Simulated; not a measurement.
Set up this calculation, as the native input.

| Property | Result |
| --- | --- |
| Task | band structure |
| Functional | PBE |
| Potentials or basis | built-in PAW |
| Cutoff | 420 eV (not typed: the program's choice for these potentials) |
| k mesh | 6 × 6 × 6 |
| Occupations | fermi-dirac, width 0.05 eV |
| Spin | spin-orbit coupling, no magnetisation |
| Path | [["G", "X", "W", "K", "G", "L", "U", "W", "L", "K"], ["U", "X"]] |
| Points for each segment of the path | 14 |

PIr2:

```
Ir P
1.0
     0.00000    2.76750    2.76750
     2.76750    0.00000    2.76750
     2.76750    2.76750    0.00000
Ir P
2 1
Cartesian
  4.1513 4.1513 4.1513
  1.3838 1.3838 1.3838
  0.0000 0.0000 0.0000
```

The input as run:

input.yaml

```yaml
crystal:
  lattice:
    - [0.0, 2.7675, 2.7675]
    - [2.7675, 0.0, 2.7675]
    - [2.7675, 2.7675, 0.0]
  atoms:
    - { symbol: Ir, position: [0.75, 0.75, 0.75] }
    - { symbol: Ir, position: [0.25, 0.25, 0.25] }
    - { symbol: P, position: [0.0, 0.0, 0.0] }
hamiltonian:
  xc: pbe
  pseudopotentials: { kind: paw_fr }
magnetization:
  noncollinear: true
  spin_orbit: true
kpoints:
  mp_grid: { grid: [6, 6, 6] }
  band_path:
    path:
      - [[0.0, 0.0, 0.0], [0.5, 0.0, 0.5], [0.5, 0.25, 0.75], [0.375, 0.375, 0.75], [0.0, 0.0, 0.0], [0.5, 0.5, 0.5], [0.625, 0.25, 0.625], [0.5, 0.25, 0.75], [0.5, 0.5, 0.5], [0.375, 0.375, 0.75]]
      - [[0.625, 0.25, 0.625], [0.5, 0.0, 0.5]]
    npoints: 14
scf:
  occupations: { method: fermi_dirac, width: 0.05 }
  n_extra_bands: 7
output:
  forces: true
  stress: true
  eigenvalues: true
  fatbands: true
  write_density: true
  write_potential: true
  elf: true
  volumetric_format: npy
```

Potentials or basis: built-in PAW.

Run with:

```bash
$ dft run input.yaml --threads 2 --pin off --max-ram 5632MiB --backend cpu --events-out ev --progress --plain --runs-dir out
```

It gave:

```json
{
 "Pressure": "8.4 GPa",
 "Band gap on the k mesh": "none (metal or under the smearing width)"
}
```

Wall time 8.6 s on 2 threads of AMD EPYC 9R45 96-Core Processor (Zen 5) (shared host), peak memory 0.6 GiB.
